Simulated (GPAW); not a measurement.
Runs of GPAW 26.7.0 on SnS2 (Berndtite-2T). The structure is trigonal, space group P-3m1 (No. 164). Conventional cell: a = 3.639 Å, b = 3.639 Å, c = 5.868 Å, α = 90.00°, β = 90.00°, γ = 120.00°. Around Sn (site symmetry -3m) lie 6 S at 2.56 Å. S (site symmetry 3m) is surrounded by 3 Sn at 2.56 Å. 

```tsv
task	level	potentials or basis	spin	cell	k mesh	cutoff (eV)	maxiter	band path	band points	spin axis theta (degrees)	spin axis phi (degrees)	mesh quality	gap on the mesh (eV)	pressure (GPa)	largest force (eV/Å)
band structure	PBEint	PAW data sets generated in the run's folder for this functional, pw	SOC, no magnetisation	as given	6 × 6 × 3	600	150	GMKGALHA,LM,KH	80	54.7	45	not flagged	1.39	1.8	(c)
relaxation of cell and atoms	M06-L	GPAW PAW data sets (gpaw-data 1.2.1), pw	off	relaxed	6 × 6 × 3	600	150	-	-	-	-	not flagged	1.86	0.0	0.01
band structure	LDA	JTH PAW 2.0, LDA, pw	off	as given	6 × 6 × 3	600	150	GMKGALHA,LM,KH	80	-	-	not flagged	1.25	(b)	(a)
single point	PBE0	GPAW PAW data sets (gpaw-data 1.2.1), pw	off	as given	4 × 4 × 2	450	60	-	-	-	-	coarse	3.12	-	0.31
band structure	PBEsol	PAW data sets generated in the run's folder for this functional, pw	SOC, no magnetisation	as given	6 × 6 × 3	600	150	GMKGALHA,LM,KH	80	0	0	not flagged	(d)	0.9	0.05
```

Alike in all rows: smearing fermi-dirac 0.05 eV.

Fill in the values left out.

(a) 0.04; (b) -0.9; (c) 0.06; (d) 1.34.

Caveats: some runs use coarse meshes; spin-orbit coupling is left out, which moves the levels of the heavy elements (some runs); spin-orbit coupling was added after a scalar SCF, so levels and gaps hold it while energy, forces, pressure and moments don't (some runs); this program's spin-orbit splittings come out too wide for heavy elements (some runs); the PAW data sets were made with another functional, which shifts forces and pressure a little (some runs); this functional lacks dispersion, which binds the layers, so the pressure and a relaxed spacing across them are unreliable (some runs); the real-space grid changes only in steps as the cell moves (some runs); an odd mesh through Γ misses points on the zone boundary, where band edges often lie (some runs).

A k mesh can miss the band edges, and rows without SOC leave out spin-orbit coupling on Sn.

Runs at the PBE level aren't shown here.

Wall times with 3 atoms in the input: PBEint band structure, 62 s; PBEsol band structure, 63 s; LDA band structure, 73 s; M06-L cell relaxation, 28 min; PBE0 single point, 30 min. They ran on one thread of AMD EPYC 7B13 (Zen 3). This isn't a like-for-like benchmark. The hosts were shared with other jobs, which can slow a run.
